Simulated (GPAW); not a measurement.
Runs of GPAW 26.7.0 on CdSe (Cadmoselite). It takes space group P6_3mc (No. 186, hexagonal). The conventional cell has a = 4.300 Å, b = 4.300 Å, c = 7.020 Å, α = 90.00°, β = 90.00°, γ = 120.00°. Cd (site symmetry 3m) is surrounded by 4 Se at 2.61 to 2.70 Å. Around Se (site symmetry 3m) lie 4 Cd at 2.61 to 2.70 Å. 

```tsv
task	level	potentials or basis	spin	cell	optimizer	fmax	max steps	target pressure	band path	gap on the mesh (eV)	pressure (GPa)	relaxed volume (Å³/atom)	largest force (eV/Å)
relaxation of cell and atoms	PBEsol+D3	PAW data sets generated in the run's folder for this functional, pw	off	relaxed to 1 GPa	LBFGS	0.01 eV/Å	100	1 GPa	-	0.65	1.0	-	-
relaxation of cell and atoms	PBEint	PAW data sets generated in the run's folder for this functional, pw	off	relaxed	BFGS	0.01 eV/Å	40	-	-	0.60	0.0	28.59	0.01
band structure	PBE	GPAW PAW data sets (gpaw-data 1.2.1), pw	SOC, no magnetisation	as given	-	-	-	-	GMKGALHA,LM,KH	0.57	2.8	-	(a)
band structure	LDA	PAW data sets generated in the run's folder for this functional, pw	off	as given	-	-	-	-	GMKGALHA,LM,KH	0.42	(b)	-	0.26
relaxation of cell and atoms	PW91	PAW data sets generated in the run's folder for this functional, pw	off	relaxed	BFGS	0.01 eV/Å	40	-	-	0.51	0.0	29.51	-
```

Alike in all rows: k mesh 5 × 5 × 3; cutoff (eV) 600; smearing fermi-dirac 0.05 eV.

Task: Estimate the missing entries.

Result: (a) 0.28; (b) -2.0.

Caveats: the real-space grid changes only in steps as the cell moves (some runs); spin-orbit coupling was added after a scalar SCF, so levels and gaps hold it while energy, forces, pressure and moments don't (some runs); this program's spin-orbit splittings come out too wide for heavy elements (some runs).

A k mesh can miss the band edges, and rows without SOC leave out spin-orbit coupling on Cd, Se.

Wall time of the runs with 4 atoms in the input: LDA band structure, 76 s; PBEsol+D3 cell relaxation, 1.7 min; PBE band structure, 1.8 min; PBEint cell relaxation, 2.8 min; PW91 cell relaxation, 3.2 min. They ran on one thread of Intel Xeon Platinum 8581C (Emerald Rapids). This isn't a like-for-like benchmark. The hosts were shared with other jobs, which can slow a run.
